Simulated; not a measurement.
Crystal: TlCl.

```
CELL_PARAMETERS angstrom
0.00000 3.21955 3.21955
3.21955 0.00000 3.21955
3.21955 3.21955 0.00000
ATOMIC_POSITIONS crystal
Tl 0.00000 0.00000 0.00000
Cl 0.50000 0.50000 0.50000
```

The cell comes from a database or a generator and needn't be the stable form of this composition.

Base run:

```yaml
Program: an electronic-structure code
Functional: revPBE
Potentials_or_basis: built-in PAW
Cutoff: "420 eV (not typed: the program's choice for these potentials)"
k_mesh: 7 × 7 × 7
Occupations: fermi-dirac, width 0.05 eV
Spin: no spin polarisation
```

Its results: band gap on the k mesh 2.87 eV, direct; pressure 2.2 GPa.

The run is repeated on the same cell with these changes: functional from revPBE to r2SCAN; cutoff from 420 eV (not typed: the program's choice for these potentials) to 500 eV (not typed: the program's choice for these potentials). What comes out?

Band gap on the k mesh 3.02 eV, direct; pressure 0.0 GPa.

r2SCAN gives the wider gap, since meta-GGAs in the generalised Kohn-Sham scheme recover part of the derivative discontinuity.

Caveats: the k mesh misses the band edges, so the gap on the mesh is wider than the one along the path; spin-orbit coupling is left out, which as a rule narrows the gap of such compounds by several tenths of an eV; the PAW data sets come from PBE, with cores solved anew for the run's functional, which leaves a small shift of forces and pressure.

Wall-clock times with 2 atoms in the input: revPBE band structure, 3.4 s; r2SCAN band structure, 6.3 s. They ran on 2 threads of Arm Neoverse V1. Launch command: `dft run input.yaml --threads 2 --pin off --max-ram 5632MiB --backend cpu --events-out ev --progress --plain --runs-dir out`. Each time covers all that its run computed. The hosts were shared with other jobs. The program was a development build.
